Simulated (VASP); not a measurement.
# Find the fault: SnO₂, molecular dynamics at constant energy

SnO₂, P4_2/mnm (no. 136), 18 atoms in the cell. PBE, molecular dynamics; PAW potentials Sn, O (PBE set).

VASP stops with «Fatal error! IBRION=0, but no entry for POTIM on file INCAR. MUST be specified!».

The input:

INCAR:
```
GGA      = PE             # functional
PREC     = Normal         # precision mode
ENCUT    = 400            # plane-wave cutoff, eV
EDIFF    = 1E-5           # SCF threshold, eV
NELMIN   = 4            
NELM     = 60             # most SCF steps
ALGO     = Normal         # electronic algorithm
LREAL    = Auto         
LASPH    = T              # aspherical terms in the spheres
ISMEAR   = 0              # smearing method
SIGMA    = 0.05           # smearing width, eV
ISYM     = 0            
LWAVE    = F              # write WAVECAR
LCHARG   = F              # write CHGCAR
IBRION   = 0              # ionic algorithm
NSW      = 40             # ionic steps
TEBEG    = 1400         
MDALGO   = 1            
ANDERSEN_PROB= 0.0          
ISIF     = 2              # what is computed and relaxed
RANDOM_SEED= 121120 0 0   
KPAR     = 2            
NCORE    = 2             
```

KPOINTS:
```
Automatic mesh
0
Monkhorst-Pack
  2 2 1
  0 0 0
```

POSCAR:
```
SnO2
1.0
    4.7380000000      0.0000000000      0.0000000000
    0.0000000000      4.7380000000      0.0000000000
    0.0000000000      0.0000000000      9.5595000000
Sn O
6 12
Direct
    0.5000000000      0.5000000000      0.1666666667
    0.5000000000      0.5000000000      0.5000000000
    0.5000000000      0.5000000000      0.8333333333
    0.0000000000      0.0000000000      0.0000000000
    0.0000000000      0.0000000000      0.3333333333
    0.0000000000      0.0000000000      0.6666666667
    0.8071000000      0.1929000000      0.1666666667
    0.8071000000      0.1929000000      0.5000000000
    0.8071000000      0.1929000000      0.8333333333
    0.6929000000      0.6929000000      0.0000000000
    0.6929000000      0.6929000000      0.3333333333
    0.6929000000      0.6929000000      0.6666666667
    0.1929000000      0.8071000000      0.1666666667
    0.1929000000      0.8071000000      0.5000000000
    0.1929000000      0.8071000000      0.8333333333
    0.3071000000      0.3071000000      0.0000000000
    0.3071000000      0.3071000000      0.3333333333
    0.3071000000      0.3071000000      0.6666666667
```

Commands:
```
cat potpaw_PBE.64/Sn/POTCAR potpaw_PBE.64/O/POTCAR > POTCAR
mpirun -np 4 vasp_std > vasp.out
```

## Answer

Cause: no time step given. POTIM is the time step of molecular dynamics, and has no default there.

Changes that mend it:
```
+ POTIM = 0.75
```
